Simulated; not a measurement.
**SnS2 (Berndtite-2T) under changes of volume**

One of the cells (22.432 Å³/atom); the others are scaled copies at fixed shape and fractional positions:

```
CELL_PARAMETERS angstrom
3.63900 0.00000 0.00000
-1.81950 3.15147 0.00000
0.00000 0.00000 5.86800
ATOMIC_POSITIONS crystal
Sn 0.00000 0.00000 0.00000
S 0.66667 0.33333 0.75000
S 0.33333 0.66667 0.25000
```

- Program: an electronic-structure code
- Functional: LDA
- Potentials or basis: built-in PAW
- Cutoff: 420 eV (not typed: the program's choice for these potentials)
- k mesh: 8 × 8 × 5
- Occupations: fermi-dirac, width 0.05 eV
- Spin: no spin polarisation

```csv
volume (Å³/atom),energy over the lowest point (meV/atom),pressure (GPa),gap on the mesh (eV),largest force (eV/Å)
21.086,17.55,5.2,1.41,0.659
21.535,6.12,3.0,1.36,0.421
21.983,0.48,1.1,1.32,0.203
22.432,0.00,-0.7,1.28,0.002
22.880,4.12,-2.2,1.24,0.182
23.329,12.33,-3.6,1.20,0.352
23.778,?,?,?,?
```

Q: What does the run at 23.778 Å³/atom give?

A: Energy over the lowest point 24.19 meV/atom; pressure -4.8 GPa; gap on the mesh 1.16 eV; largest force 0.508 eV/Å.

Worked out: A Birch-Murnaghan fit of order 3 (a polynomial in V^(-2/3)) to the other rows has its minimum at 22.25 Å³/atom with B0 = V·E''(V) = 85 GPa and B' = 4.7 at fixed shape and positions, which overstates the stiffness. It gives 24.21 meV/atom at 23.778 Å³/atom, against the run's 24.19, and -dE/dV = -4.8 GPa, against -4.8. A straight line through the other rows of the gap, of slope -2.05 eV per unit of ln V, extrapolates to 1.16 eV, against the run's 1.16.

Energies are extrapolated to zero smearing.

Caveats: odd divisions of the mesh miss points on the zone boundary, where band edges often lie, so the gap on the mesh can be too wide; spin-orbit coupling is left out, which moves the levels of the heavy elements; the PAW data sets come from PBE, with cores solved anew for the run's functional, which leaves a small shift of forces and pressure.

A mesh can miss the band edges.

Time and hardware: 7 timed runs behind this (LDA single point; inputs of 3 atoms) needed 1.6 to 1.8 s of wall time each (median 1.7 s), on one thread of Intel Xeon at 2.3 GHz. Launch command: `dft run input.yaml --threads 1 --pin off --max-ram 3584MiB --backend cpu --events-out ev --progress --plain --runs-dir out`. The hosts were shared with other jobs. The program was a development build.
